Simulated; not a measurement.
Zr₂SN₂ (P-3m1), two-dimensional strain map

Computed with DFT PBE, scalar-relativistic, plane waves, PAW. The runs took a 420 eV cutoff, a Γ-centred 9×9×4 mesh and Gaussian smearing (0.05 eV). No spin polarisation. Energies are free energies at this smearing, counted from the undisturbed cell; pressure is positive in compression.

The starting cell (as given, not relaxed at this level; it stands at -0.6 GPa, and it needn't be the usual structure):

```
Zr S N
1.0
     3.60500    0.00000    0.00000
    -1.80250    3.12202    0.00000
     0.00000    0.00000    6.41200
Zr S N
2 1 2
Direct
  0.66667 0.33333 0.27930
  0.33333 0.66667 0.72070
  0.00000 0.00000 0.00000
  0.66667 0.33333 0.62870
  0.33333 0.66667 0.37130
```

The cell is strained by p along both x and y and by q along z, fractional coordinates fixed. Points are written (p, q).

Energy above the undisturbed cell in meV/atom (a dash: not computed):

```
 p \ q  -0.030  -0.015  0.000  0.015  0.030
-0.030    67.1    46.8      ?   24.7      ?
-0.015    28.8       –    6.5      –    5.7
 0.000    10.9     2.7    0.0    2.3    9.2
 0.030       ?       –      ?      –   64.8
```

Problem. Fill in the withheld energies.

Solution. (-0.030, 0.000): 32.9; (-0.030, 0.030): 21.7; (0.030, -0.030): 26.7; (0.030, 0.000): 37.0.

Time and hardware: 16 of the runs behind this (PBE single point; inputs of 5 atoms) took 4.7 to 6.2 s of wall time each (median 5 s), on one thread (processor not recorded). The program was a development build.
